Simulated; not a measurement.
# Two runs on CdAu

The geometry is COD entry 1510072, unchecked; take it as a test cell.

First run: DFT, PBE, all-electron LAPW, scalar-relativistic.

Command: `dft run input.yaml --threads 1 --pin off --max-ram 3072MiB --backend cpu --events-out ev --progress --plain --runs-dir out` The run took 120 s on 1 thread of Intel(R) Xeon(R) 6975P-C (Granite Rapids), on a shared host, peak memory 1.2 GiB.

```yaml
crystal:
  lattice:
    - [4.7645, 0.0, 0.0]
    - [0.0, 3.154, 0.0]
    - [0.0, 0.0, 4.8644]
  atoms:
    - { symbol: Cd, position: [0.25, 0.0, 0.312] }
    - { symbol: Cd, position: [0.75, 0.0, 0.688] }
    - { symbol: Au, position: [0.25, 0.5, 0.812] }
    - { symbol: Au, position: [0.75, 0.5, 0.188] }
kpoints:
  mp_grid: { grid: [7, 10, 7] }
  band_path:
    path:
      - [0.0, 0.0, 0.0]
      - [0.5, 0.0, 0.0]
      - [0.5, 0.5, 0.0]
      - [0.0, 0.5, 0.0]
      - [0.0, 0.0, 0.0]
      - [0.0, 0.0, 0.5]
      - [0.5, 0.0, 0.5]
      - [0.5, 0.5, 0.5]
      - [0.0, 0.5, 0.5]
    npoints: 14
scf:
  occupations: { method: fermi_dirac, width: 0.08 }
hamiltonian:
  xc: pbe
  pseudopotentials: { kind: all_electron, lapw: { basis_error: 0.001 } }
output:
  forces: true
  stress: true
  eigenvalues: true
  populations: true
  dos: { projected: true, de: 0.2, e_range: [-14, 8] }
```

Result: converged; pressure 6.41 GPa; largest force 0.221 eV/Å; no gap on the k mesh; 11 SCF iterations.

No spin–orbit coupling, which matters for the heavy atoms here.

The input is then changed:

```diff
@@ -26,5 +26,5 @@
   occupations: { method: fermi_dirac, width: 0.08 }
 hamiltonian:
-  xc: pbe
+  xc: revpbe
   pseudopotentials: { kind: all_electron, lapw: { basis_error: 0.001 } }
 output:
@@ -33,4 +33,3 @@
   eigenvalues: true
   populations: true
-  dos: { projected: true, de: 0.2, e_range: [-14, 8] }
```

Q: Predict the outcome of the changed run.

A: It converged; pressure 9.02 GPa; largest force 0.224 eV/Å; no gap on the k mesh; 11 SCF iterations.
